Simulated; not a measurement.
# SiC: competing structures

Level of theory: DFT PBE, scalar-relativistic, plane waves, PAW. Settings: cutoff 420 eV, Γ-centred meshes spaced at most about 0.3 Å⁻¹, and about 0.25 Å⁻¹ or finer for metals (2π included), Gaussian smearing. No spin polarisation.

Formation energies are uncorrected and refer to the elements' standard structures at the same level.

Temperature and zero-point effects are left out. The comparison covers the computed candidates alone. No dispersion correction is applied, so the spacing and binding between layers, chains or molecules are poorly described (R3m, Fmm2, P-6m2 at 20.8 Å³/atom, P-6m2 at 23.2 Å³/atom), and this can change margins and order among such cells. Kohn–Sham gaps at this level usually fall short of measured ones. The zero gap of Pbam, Aea2 may come from the functional, which often closes small gaps. The reference form of C is held partly by dispersion forces, which this level lacks.

Invented guesses and database cells were relaxed alike, and ends that match in structure were merged. The 24 lowest of 34 are listed. ΔE counts from the first row. Coordination counts C atoms around Si (those within 1.25 times the shortest such distance or 1.15 times the sum of covalent radii). The ends were matched against large subsets of the Crystallography Open Database and the Materials Project, so a missing match doesn't prove that a structure is unreported.

```
 #                                      reached from          type and space group  atoms  Å³/atom  coordination  ΔE (meV/atom)  gap on mesh (eV)       in databases                                                checks
 1                          a Materials Project cell              P6_3mc (No. 186)      8     10.5          Si 4              0              2.22  Materials Project                                                     -
 2                        a cell as deposited in COD              P6_3mc (No. 186)     12     10.5          Si 4              0              2.03                COD  no imaginary mode at Γ (other wave vectors untested)
 3                        a cell as deposited in COD  zinc blende, F-43m (No. 216)      2     10.5          Si 4              1              1.37                COD  no imaginary mode at Γ (other wave vectors untested)
 4                        a cell as deposited in COD    wurtzite, P6_3mc (No. 186)      4     10.5          Si 4              4              2.31                COD                   no imaginary mode on a 3×3×1 q mesh
 5         4-connected net, two elements alternating            P4_2/mnm (No. 136)      8     11.0          Si 4             80              2.21           no match                   no imaginary mode on a 1×1×2 q mesh
 6         4-connected net, two elements alternating                 Pnma (No. 62)      8     12.0          Si 4            187              2.54           no match                                                     -
 7         4-connected net, two elements alternating                 Pmmn (No. 59)     12     11.4          Si 4            201              2.06           no match                                                     -
 8         4-connected net, two elements alternating               Pm-3n (No. 223)     12     12.8          Si 4            224              1.90           no match                                                     -
 9         4-connected net, two elements alternating            P4_2/ncm (No. 138)     16     12.4          Si 4            353              2.82           no match                                                     -
10         4-connected net, two elements alternating              P3_221 (No. 154)      6     10.4          Si 4            366              1.21           no match                                                     -
11         4-connected net, two elements alternating                 Ibam (No. 72)     12     10.9          Si 4            417              1.07           no match                                                     -
12  Si/C ordered on a cell of C, changed on relaxing                 R3m (No. 160)      2     15.1          Si 3            493              1.78           no match                                                     -
13         4-connected net, two elements alternating               I-43d (No. 220)     12     10.3          Si 4            496              0.63           no match                                                     -
14                       Si/C ordered on a cell of C                 Fmm2 (No. 42)      2     16.3          Si 3            497              1.44           no match                                                     -
15                       Si/C ordered on a cell of C               P-6m2 (No. 187)      2     20.8          Si 3            503              2.16           no match                                                     -
16                       Si/C ordered on a cell of C               P-6m2 (No. 187)      2     23.2          Si 3            503              2.36           no match                                                     -
17     3-, 4-connected net, elements by coordination                 Cmmm (No. 65)      4     14.8          Si 2            529              0.00           no match                                                     -
18         4-connected net, two elements alternating             P4_12_12 (No. 92)      8     10.4          Si 4            563              0.49           no match                                                     -
19         4-connected net, two elements alternating              P6_222 (No. 180)      6      9.7          Si 4            566              0.87           no match                                                     -
20         4-connected net, two elements alternating                 Pbam (No. 55)     12     10.5          Si 4            580              0.00           no match                                                     -
21         4-connected net, two elements alternating                 P4_3 (No. 78)      8     11.9          Si 4            590              0.93           no match                                                     -
22         4-connected net, two elements alternating                 Aea2 (No. 41)      8     10.6          Si 4            603              0.00           no match                                                     -
23                                   CrB type (Cmcm)                 Cmcm (No. 63)      4     10.1          Si 2            679              0.00           no match                                                     -
24     3-, 4-connected net, elements by coordination                 Cmmm (No. 65)      4     11.5          Si 2            689              0.00           no match                                                     -
```

The first two are tied within the noise. The first: Space group P6_3mc (No. 186), hexagonal, a = 3.094 Å, c = 10.129 Å. Around Si on its first site lie 4 C at 1.90 Å; Si on its second site is surrounded by 4 C at 1.89–1.90 Å; C on its first site is surrounded by 4 Si at 1.89–1.90 Å; C on its second site is surrounded by 4 Si at 1.90 Å. Its energy over the elements is −0.204 eV/atom. A negative formation energy is needed for stability but isn't enough: competing phases decide. The Crystallography Open Database (COD) lists a cell that the form in P6_3mc (No. 186) matches; that form lies 0 meV/atom higher at this level, which the functional's error, temperature or pressure may reverse in nature.

```xyz
8
Lattice="3.0941 0.0000 0.0000 -1.5471 2.6796 0.0000 0.0000 0.0000 10.1293" Properties=species:S:1:pos:R:3 pbc="T T T"
Si    1.5471    0.8932    9.4997
Si    0.0000    1.7864    4.4351
Si    0.0000    0.0000    6.9680
Si    0.0000    0.0000    1.9033
C     1.5471    0.8932    7.5950
C     0.0000    1.7864    2.5304
C     0.0000    0.0000    5.0692
C     0.0000    0.0000    0.0045
```

The second: Space group P6_3mc (No. 186), hexagonal, a = 3.095 Å, c = 15.188 Å. Si on its first site has 4 C at 1.89–1.90 Å; Si on its second site has 4 C at 1.90 Å; Si on its third site has 4 C at 1.89–1.90 Å; C on its first site is surrounded by 4 Si at 1.89–1.90 Å; 2 more sites not described. Counting C atoms around Si, the first and the second both have Si 4. Shaken at random and relaxed again, row 10 came back. Shaken at random and relaxed again, row 19 came back. Shaken at random and relaxed again, row 3 came back. Shaken at random and relaxed again, row 4 came back. Cells without such a test can be saddle points.

```
Si C
1.0
     3.09474    0.00000    0.00000
    -1.54737    2.68012    0.00000
     0.00000    0.00000   15.18813
Si C
6 6
Direct
  0.33333 0.66667 0.14229
  0.66667 0.33333 0.64229
  0.00000 0.00000 0.47552
  0.00000 0.00000 0.97552
  0.66667 0.33333 0.30877
  0.33333 0.66667 0.80877
  0.00000 0.00000 0.35016
  0.00000 0.00000 0.85016
  0.33333 0.66667 0.01732
  0.66667 0.33333 0.51732
  0.66667 0.33333 0.18380
  0.33333 0.66667 0.68380
```

Some structure types and database cells were kept out of the candidates from the start, so a known form may be missing.

The four lowest entries are the familiar 4H, 6H, 3C and 2H polytypes, within 4 meV/atom of one another. They share nearly ideal sp³ tetrahedra and differ only in layer stacking, which changes interactions beyond the nearest neighbours. The energies therefore don't settle which polytype is preferred, and growth kinetics often decides which one forms. Stacking matters far more for the gap, which widens from 1.37 eV in 3C to 2.31 eV in 2H as the hexagonal share rises, mainly because the conduction-band minimum shifts.

Outside this family, fourfold Si–C coordination alone doesn't secure a low energy: the alternating nets span 80 to 603 meV/atom, probably reflecting strained bond angles and small rings. The threefold forms pay for silicon's weak π bonding, yet several fourfold nets lie higher still. Where Si has only two C neighbours, like-atom bonds probably replace some of the strong, polar Si–C bonds. The P4_2/mnm net is the most plausible metastable candidate among the unmatched forms, but its barrier to conversion into a polytype remains unknown.
